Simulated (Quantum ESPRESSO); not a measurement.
# YN (P1) in Quantum ESPRESSO: real-space fields with SOGGA

Aim: the real-space fields of YN with SOGGA.

All numbers are computed with Quantum ESPRESSO 7.5; they aren't measurements. Logs are shortened: lines on timing, memory, paths and dates and some standing lists are left out, and cuts for length are marked.

## 1. The structure

The typed cell holds 2 atoms: a = 3.745 Å, b = 3.745 Å, c = 3.745 Å, α = 60.00°, β = 60.00°, γ = 60.00°.

The cell comes from a database or a generator and needn't be the stable form of this composition.

## 2. Real-space fields, SOGGA

File pw.in:

```
&CONTROL
  calculation = 'scf'
  prefix = 'pwscf'
  outdir = './tmp'
  pseudo_dir = './pseudo'
  tprnfor = .true.
  tstress = .true.
  disk_io = 'low'
/
&SYSTEM
  ibrav = 0
  nat = 2
  ntyp = 2
  ecutwfc = 70
  nbnd = 14
  input_dft = 'XC-000I-000I-150L-130L-000I-000I'
  occupations = 'smearing'
  smearing = 'fd'
  degauss = 0.00999582
/
&ELECTRONS
  conv_thr = 4d-10
  electron_maxstep = 120
  mixing_beta = 0.5
/
ATOMIC_SPECIES
Y     88.9058 Y_ONCV_PBE-1.2.upf
N     14.0070 N_ONCV_PBE-1.2.upf
CELL_PARAMETERS angstrom
   0.0000000000    2.6479930000    2.6479930000
   2.6479930000    0.0000000000    2.6479930000
   2.6479930000    2.6479930000    0.0000000000
ATOMIC_POSITIONS crystal
Y      0.9503394700    0.9692764600    0.0231773300
N      0.7996605300    0.7807235400    0.7268226700
K_POINTS automatic
9 9 9 0 0 0
```

File pp_density.in:

```
&INPUTPP
  prefix = 'pwscf'
  outdir = './tmp'
  filplot = 'density.dat'
  plot_num = 0
/
&PLOT
  nfile = 1
  filepp(1) = 'density.dat'
  iflag = 3
  output_format = 6
  fileout = 'density.cube'
/
```

File pp_potential.in:

```
&INPUTPP
  prefix = 'pwscf'
  outdir = './tmp'
  filplot = 'potential.dat'
  plot_num = 11
/
&PLOT
  nfile = 1
  filepp(1) = 'potential.dat'
  iflag = 3
  output_format = 6
  fileout = 'potential.cube'
/
```

File pp_elf.in:

```
&INPUTPP
  prefix = 'pwscf'
  outdir = './tmp'
  filplot = 'elf.dat'
  plot_num = 8
/
&PLOT
  nfile = 1
  filepp(1) = 'elf.dat'
  iflag = 3
  output_format = 6
  fileout = 'elf.cube'
/
```

File pp_potential_ks.in:

```
&INPUTPP
  prefix = 'pwscf'
  outdir = './tmp'
  filplot = 'potential_ks.dat'
  plot_num = 1
/
&PLOT
  nfile = 1
  filepp(1) = 'potential_ks.dat'
  iflag = 3
  output_format = 6
  fileout = 'potential_ks.cube'
/
```

Potentials or basis: SG15 PBE 1.2.

Command:

```bash
> OMP_NUM_THREADS=1 pw.x -in pw.in > pw.out
> OMP_NUM_THREADS=1 pp.x -in pp_density.in > pp_density.out
> OMP_NUM_THREADS=1 pp.x -in pp_potential.in > pp_potential.out
> OMP_NUM_THREADS=1 pp.x -in pp_elf.in > pp_elf.out
> OMP_NUM_THREADS=1 pp.x -in pp_potential_ks.in > pp_potential_ks.out
```

pw.out:

```text
This program is part of the open-source Quantum ESPRESSO suite
     for quantum simulation of materials; please cite
         "P. Giannozzi et al., J. Phys.:Condens. Matter 21 395502 (2009);
         "P. Giannozzi et al., J. Phys.:Condens. Matter 29 465901 (2017);
         "P. Giannozzi et al., J. Chem. Phys. 152 154105 (2020);
     in publications or presentations arising from this work. More details at

     IMPORTANT: XC functional enforced from input :
     Exchange-correlation= XC-000I-000I-150L-130L-000I-000I
                           (   0   0 150 130   0   0   0)
     Any further DFT definition will be discarded
     Please, verify this is what you really want

     G-vector sticks info
     --------------------
     sticks:   dense  smooth     PW     G-vecs:    dense   smooth      PW
     Sum         955     955    295                19795    19795    3287

     Using Slab Decomposition

     bravais-lattice index     =            0
     lattice parameter (alat)  =       7.0767  a.u.
     unit-cell volume          =     250.5977 (a.u.)^3
     number of atoms/cell      =            2
     number of atomic types    =            2
     number of electrons       =        16.00
     number of Kohn-Sham states=           14
     kinetic-energy cutoff     =      70.0000  Ry
     charge density cutoff     =     280.0000  Ry
     scf convergence threshold =      4.0E-10
     mixing beta               =       0.5000
     number of iterations used =            8  plain     mixing
     Exchange-correlation= XC-000I-000I-150L-130L-000I-000I
                           (   0   0 150 130   0   0   0)

     celldm(1)=   7.076699  celldm(2)=   0.000000  celldm(3)=   0.000000
     celldm(4)=   0.000000  celldm(5)=   0.000000  celldm(6)=   0.000000

     crystal axes: (cart. coord. in units of alat)
               a(1) = (   0.000000   0.707107   0.707107 )
               a(2) = (   0.707107   0.000000   0.707107 )
               a(3) = (   0.707107   0.707107   0.000000 )

     reciprocal axes: (cart. coord. in units 2 pi/alat)
               b(1) = ( -0.707107  0.707107  0.707107 )
               b(2) = (  0.707107 -0.707107  0.707107 )
               b(3) = (  0.707107  0.707107 -0.707107 )

     PseudoPot. # 1 for Y  read from file:
     Y_ONCV_PBE-1.2.upf
     Pseudo is Norm-conserving, Zval = 11.0
     Generated using ONCVPSP code by D. R. Hamann
     Using radial grid of  602 points,  6 beta functions with:
                l(1) =   0
                l(2) =   0
                l(3) =   1
                l(4) =   1
                l(5) =   2
                l(6) =   2

     PseudoPot. # 2 for N  read from file:
     N_ONCV_PBE-1.2.upf
     Pseudo is Norm-conserving, Zval =  5.0
     Generated using ONCVPSP code by D. R. Hamann
     Using radial grid of  602 points,  4 beta functions with:
                l(1) =   0
                l(2) =   0
                l(3) =   1
                l(4) =   1

     atomic species   valence    mass     pseudopotential
     Y                11.00    88.90580     Y ( 1.00)
     N                 5.00    14.00700     N ( 1.00)

     No symmetry found

   Cartesian axes

     site n.     atom                  positions (alat units)
         1        Y      tau(   1) = (   0.7017708   0.6883803   1.3573734  )
         2        N      tau(   2) = (   1.0659961   1.0793866   1.1175003  )

     number of k points=   365  Fermi-Dirac smearing, width (Ry)=  0.0100

     Number of k-points >= 100: set verbosity='high' to print them.

     Dense  grid:    19795 G-vectors     FFT dimensions: (  40,  40,  40)

     WARNING: libxc functional with ID  130 depends
      on external parameters: check the user_guide of
      QE if you need to modify them or to check their
      default values.

     Initial potential from superposition of free atoms

     starting charge      15.7879, renormalised to      16.0000
     Starting wfcs are random

     Self-consistent Calculation

     iteration #  1     ecut=    70.00 Ry     beta= 0.50
     Davidson diagonalization with overlap
     ethr =  1.00E-02,  avg # of iterations =  9.1

     total energy              =     -96.63511677 Ry
     estimated scf accuracy    <       0.85477273 Ry

     iteration #  2     ecut=    70.00 Ry     beta= 0.50
     Davidson diagonalization with overlap
     ethr =  5.34E-03,  avg # of iterations =  2.0

     total energy              =     -96.82434494 Ry
     estimated scf accuracy    <       0.71643248 Ry

     iteration #  3     ecut=    70.00 Ry     beta= 0.50
     Davidson diagonalization with overlap
     ethr =  4.48E-03,  avg # of iterations =  1.5

     total energy              =     -96.95028283 Ry
     estimated scf accuracy    <       0.01286164 Ry

     iteration #  4     ecut=    70.00 Ry     beta= 0.50
     Davidson diagonalization with overlap
     ethr =  8.04E-05,  avg # of iterations =  2.8

     total energy              =     -96.95331005 Ry
     estimated scf accuracy    <       0.00017760 Ry

     iteration #  5     ecut=    70.00 Ry     beta= 0.50
     Davidson diagonalization with overlap
     ethr =  1.11E-06,  avg # of iterations =  4.6

     total energy              =     -96.95338485 Ry
     estimated scf accuracy    <       0.00005498 Ry

     iteration #  6     ecut=    70.00 Ry     beta= 0.50
     Davidson diagonalization with overlap
     ethr =  3.44E-07,  avg # of iterations =  2.0

     total energy              =     -96.95339534 Ry
     estimated scf accuracy    <       0.00001068 Ry

     iteration #  7     ecut=    70.00 Ry     beta= 0.50
     Davidson diagonalization with overlap
     ethr =  6.67E-08,  avg # of iterations =  1.5

     total energy              =     -96.95339754 Ry
     estimated scf accuracy    <       0.00000035 Ry

     iteration #  8     ecut=    70.00 Ry     beta= 0.50
     Davidson diagonalization with overlap
     ethr =  2.18E-09,  avg # of iterations =  2.0

     total energy              =     -96.95339762 Ry
     estimated scf accuracy    <       0.00000001 Ry

     iteration #  9     ecut=    70.00 Ry     beta= 0.50
     Davidson diagonalization with overlap
     ethr =  6.67E-11,  avg # of iterations =  1.7

     total energy              =     -96.95339762 Ry
     estimated scf accuracy    <          1.5E-09 Ry

     iteration # 10     ecut=    70.00 Ry     beta= 0.50
     Davidson diagonalization with overlap
     ethr =  9.64E-12,  avg # of iterations =  2.0

     End of self-consistent calculation

     Number of k-points >= 100: set verbosity='high' to print the bands.

     the Fermi energy is     9.2588 ev

!    total energy              =     -96.95339762 Ry
     estimated scf accuracy    <          3.9E-11 Ry
     smearing contrib. (-TS)   =      -0.00004770 Ry
     internal energy E=F+TS    =     -96.95334992 Ry

     The total energy is F=E-TS. E is the sum of the following terms:
     one-electron contribution =     -26.30653608 Ry
     hartree contribution      =      19.37490777 Ry
     xc contribution           =     -15.01073892 Ry
     ewald contribution        =     -75.01098268 Ry

     convergence has been achieved in  10 iterations

     Forces acting on atoms (cartesian axes, Ry/au):

     atom    1 type  1   force =     0.07512643    0.07424039    0.14023388
     atom    2 type  2   force =    -0.07512643   -0.07424039   -0.14023388

     Total force =     0.248279     Total SCF correction =     0.000001

     Computing stress (Cartesian axis) and pressure

          total   stress  (Ry/bohr**3)                   (kbar)     P=       52.67
   0.00065120   0.00105493   0.00040310           95.79      155.19       59.30
   0.00105493   0.00054666   0.00029163          155.19       80.42       42.90
   0.00040310   0.00029163  -0.00012377           59.30       42.90      -18.21

=------------------------------------------------------------------------------=
   JOB DONE.
=------------------------------------------------------------------------------=
```

Run time: 1.9 min. Hardware: 1 thread of Intel Xeon 6975P-C (Granite Rapids), shared host; peak memory 0.24 GiB.

What came out:

```yaml
Free_energy: -1319.1182 eV
Largest_force: 4.514 eV/Å
Band_gap_on_the_k_mesh: 1.55 eV, indirect (least direct gap 1.69 eV)
```

Forces on the atoms (eV/Å):
```
Y    1.932  1.909  3.606
N   -1.932 -1.909 -3.606
```

Levels at points of the mesh, in eV from the valence-band top:
```
           k point  band 5  band 6  band 7  band 8  band 9  band 10  band 11  band 12
(0.00, 0.00, 0.00)  -11.91   -1.87   -1.59   -1.07    1.55     5.15     5.19     6.62
```

Caveat: the potentials were made for another functional, which shifts forces and pressure; SOGGA exchange is joined with the correlation of PBE here; the cutoff is too short for stress, so the log's stress isn't used; an odd mesh through Γ misses points on the zone boundary, where band edges often lie.
